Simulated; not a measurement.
# Zn2SeS: band gap under strain

Aim: follow the gap of Zn2SeS, database structure through these states: +0.4 % biaxial strain in x and y, free along z; +1.8 % equal strain in all directions. The table at the end shows which levels were run.

The runs shown are made with an electronic-structure code. PAW datasets, plane waves. (Simulation; spin polarisation is off.)

## (1) The structure to begin with

The unstrained cell was relaxed with r2SCAN; in each strained cell the atoms were relaxed again with r2SCAN. Names of k-points are those of the unstrained zone, where strain can split equivalent points. First state: +0.4 % biaxial strain in x and y, free along z.

The symmetry is P-4m2 (No. 115, tetragonal); conventional cell a = 3.926 Å, c = 5.495 Å, 21.18 Å³ an atom. Zn has 2 S at 2.36 Å and 2 Se at 2.44 Å; Se has 4 Zn at 2.44 Å; S has 4 Zn at 2.36 Å.

The structure in full:

```cif
data_structure
_symmetry_space_group_name_H-M 'P-4m2'
_symmetry_Int_Tables_number 115
_cell_length_a 3.9263
_cell_length_b 3.9263
_cell_length_c 5.4952
_cell_angle_alpha 90.000
_cell_angle_beta 90.000
_cell_angle_gamma 90.000
_cell_volume 84.71
loop_
_atom_site_label
_atom_site_type_symbol
_atom_site_symmetry_multiplicity
_atom_site_Wyckoff_symbol
_atom_site_fract_x
_atom_site_fract_y
_atom_site_fract_z
_atom_site_occupancy
Zn1 Zn 2 g 0.50000 0.00000 0.76291 1
Se1 Se 1 d 0.00000 0.00000 0.50000 1
S1 S 1 b 0.50000 0.50000 0.00000 1
```

From earlier runs on the unstrained cell: PBE 1.62 eV, r2SCAN 2.17 eV, HSE06 2.77 eV; a = 3.909 Å, c = 5.523 Å.

## (2) +0.4 % biaxial strain in x and y, free along z: PBE

Contents of input.yaml:

```yaml
crystal:
  lattice:
    - [3.9262791585, 0.0, 0.0]
    - [0.0, 3.9262791585, 0.0]
    - [0.0, 0.0, 5.4952089827]
  atoms:
    - { symbol: Zn, position: [0.5, 0.0, 0.7629112393] }
    - { symbol: Zn, position: [0.0, 0.5, 0.2370887607] }
    - { symbol: Se, position: [0.0, 0.0, 0.5] }
    - { symbol: S, position: [0.5, 0.5, 0.0] }
kpoints:
  mp_grid: { grid: [6, 6, 6] }
  band_path:
    path:
      - [0.0, 0.0, 0.0]
      - [0.0, 0.5, 0.0]
      - [0.5, 0.5, 0.0]
      - [0.0, 0.0, 0.5]
      - [0.0, 0.5, 0.5]
      - [0.5, 0.5, 0.5]
    npoints: 1
hamiltonian:
  xc: pbe
scf:
  occupations: { method: fermi_dirac, width: 0.02 }
  n_extra_bands: 5
output:
  forces: true
  stress: true
  eigenvalues: true
  write_density: true
  write_potential: true
  elf: true
  volumetric_format: npy
```

Run with:

```
dft run input.yaml --threads 4 --pin off --max-ram 4608MiB --backend cpu --events-out ev --progress --plain --runs-dir out
```

The runs that follow: +0.4 % biaxial strain in x and y, free along z: r2SCAN; +0.4 % biaxial strain in x and y, free along z: HSE06; +1.8 % equal strain in all directions: PBE; +1.8 % equal strain in all directions: r2SCAN; +1.8 % equal strain in all directions: HSE06.

Before running it: what results should come out?

As calculated:

Least gap in eV (negative: overlap), with the change from the unstrained cell in brackets:

```
                                         state  volume change (%)           PBE        r2SCAN         HSE06
+0.4 % biaxial strain in x and y, free along z               +0.4  1.61 (-0.01)  2.16 (-0.01)  2.77 (+0.00)
         +1.8 % equal strain in all directions               +5.5  1.41 (-0.21)  1.95 (-0.22)  2.54 (-0.23)
```

In words: With HSE06, of the states in the table +1.8 % equal strain in all directions shifts the gap most, by -0.227 eV. PBE and HSE06 differ by 1.16 eV on the unstrained gap, and by at most 0.02 eV on its change: PBE follows the response to strain far better than the gap itself.

Wall time of the runs with 4 atoms in the input: PBE single point (3 runs), 3.5 to 4.2 s each; r2SCAN single point (3 runs), 7.5 to 7.8 s each; HSE06 single point (3 runs), 41 to 51 s each. They ran on 4 threads of Arm Neoverse V2. The times give a sense of scale, and aren't a controlled comparison. The hosts were shared, and the program was a development build.
